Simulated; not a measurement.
LaI2 under changes of volume

One of the cells (35.815 Å³/atom); the others are scaled copies at fixed shape and fractional positions:

```
CELL_PARAMETERS angstrom
-1.96100 1.96100 6.98500
1.96100 -1.96100 6.98500
1.96100 1.96100 -6.98500
ATOMIC_POSITIONS crystal
La 0.00000 0.00000 0.00000
I 0.63500 0.63500 0.00000
I 0.36500 0.36500 0.00000
```

- Program: an electronic-structure code
- Functional: PBEsol
- Potentials or basis: built-in PAW
- Cutoff: 420 eV (not typed: the program's choice for these potentials)
- k mesh: 10 × 10 × 10
- Occupations: fermi-dirac, width 0.02 eV
- Spin: no spin polarisation
- Hubbard terms: La f U = 6 eV

```csv
volume (Å³/atom),energy over the lowest point (meV/atom),pressure (GPa),largest force (eV/Å)
33.666,12.42,2.4,0.279
34.382,?,?,?
35.098,0.00,0.4,0.042
35.815,0.00,-0.4,0.062
36.531,3.56,-1.2,0.157
37.247,10.28,-1.8,0.245
37.963,19.82,-2.4,0.326
```

**Question.** What does the run at 34.382 Å³/atom give?

**Answer.** Energy over the lowest point 3.98 meV/atom; pressure 1.4 GPa; largest force 0.155 eV/Å.

Worked out: A Birch-Murnaghan fit of order 3 (a polynomial in V^(-2/3)) to the other rows has its minimum at 35.45 Å³/atom with B0 = V·E''(V) = 42 GPa and B' = 4.7 at fixed shape and positions, which overstates the stiffness. It gives 3.98 meV/atom at 34.382 Å³/atom, against the run's 3.98, and -dE/dV = 1.4 GPa, against 1.4.

Energies are extrapolated to zero smearing.

Caveats: the magnetic or orbital state may not be the lowest; an odd number of electrons without spin polarisation forces a metal; a magnetic or distorted state may lie lower; U without spin polarisation on a metal has little footing; the PAW data sets come from PBE, with cores solved anew for the run's functional, which leaves a small shift of forces and pressure.

Time and hardware: 7 timed runs behind this (PBEsol+U single point; inputs of 3 atoms) needed 26 to 32 s of wall time each (median 27 s), on one thread of Intel Xeon at 2.3 GHz. Launch command: `dft run input.yaml --threads 1 --pin off --max-ram 3584MiB --backend cpu --events-out ev --progress --plain --runs-dir out`. The hosts were shared with other jobs. The program was a development build.
